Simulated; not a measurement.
## SrYSi₄N₇, one structure, two calculations

Cell: a Materials Project structure (computed, not necessarily an observed phase), taken as it stands.

```cif
data_SrYSi4N7
_symmetry_space_group_name_H-M 'P6_3mc'
_symmetry_Int_Tables_number 186
_cell_length_a 6.0615
_cell_length_b 6.0615
_cell_length_c 9.8881
_cell_angle_alpha 90.000
_cell_angle_beta 90.000
_cell_angle_gamma 120.000
loop_
_atom_site_label
_atom_site_type_symbol
_atom_site_symmetry_multiplicity
_atom_site_Wyckoff_symbol
_atom_site_fract_x
_atom_site_fract_y
_atom_site_fract_z
Sr Sr 2 b 0.3333 0.6667 0.0814
Y Y 2 b 0.3333 0.6667 0.4505
Si5 Si 6 c 0.3480 0.1740 0.2598
Si11 Si 2 a 0.0000 0.0000 0.5275
N13 N 2 a 0.0000 0.0000 0.3367
N15 N 6 c 0.6942 0.8471 0.5873
N21 N 6 c 0.5116 0.0231 0.3118
```

One atom of each set is listed.

First run. All values are calculated (DFT, PBE, plane waves and PAW, scalar-relativistic, 420 eV cutoff, Γ-centred 5×5×3 k-points, Fermi–Dirac smearing 0.02 eV), not measured.

```
site  V_zz (10²¹ V/m²)     η
  Sr             0.088  0.00
   Y             -1.45  0.00
 Si5              5.55  0.26
Si11              3.96  0.00
 N13             -0.48  0.00
 N15              2.73  0.04
 N21              3.31  0.14
```

Second run. The same atoms and settings, except that the functional is r2SCAN and the cutoff is 500 eV.

**Question.** What does the second run give?

**Answer.** 

| site | V_zz | η | change of V_zz |
| --- | --- | --- | --- |
| Sr | 0.090 | 0.00 | 0.00 |
| Y | -1.44 | 0.00 | +0.01 |
| Si5 | 5.59 | 0.26 | +0.04 |
| Si11 | 3.97 | 0.00 | +0.01 |
| N13 | -0.55 | 0.00 | -0.07 |
| N15 | 2.80 | 0.05 | +0.07 |
| N21 | 3.41 | 0.15 | +0.10 |

The largest change of V_zz is on N21, from 3.31 to 3.41. In per cent, |V_zz| changes by 0 on Y, 0 to +1 on Si, +3 on N (all sites that start above 0.5).

Without spin–orbit coupling (the program notes it for Sr and Y) the gradients can shift by some per cent, and by up to a factor of two, as the program warns.

Cost: of two timed runs behind this (inputs of 26 atoms), the shorter took 29 s of wall time and the longer 43 s, on one thread of Intel Xeon 6975P-C (Granite Rapids). Launch command: `dft run input.yaml --threads 1 --pin off --max-ram 2560MiB --backend cpu --events-out ev --progress --plain --runs-dir out`. The hosts were shared, so the times are rough. The program was a development build.
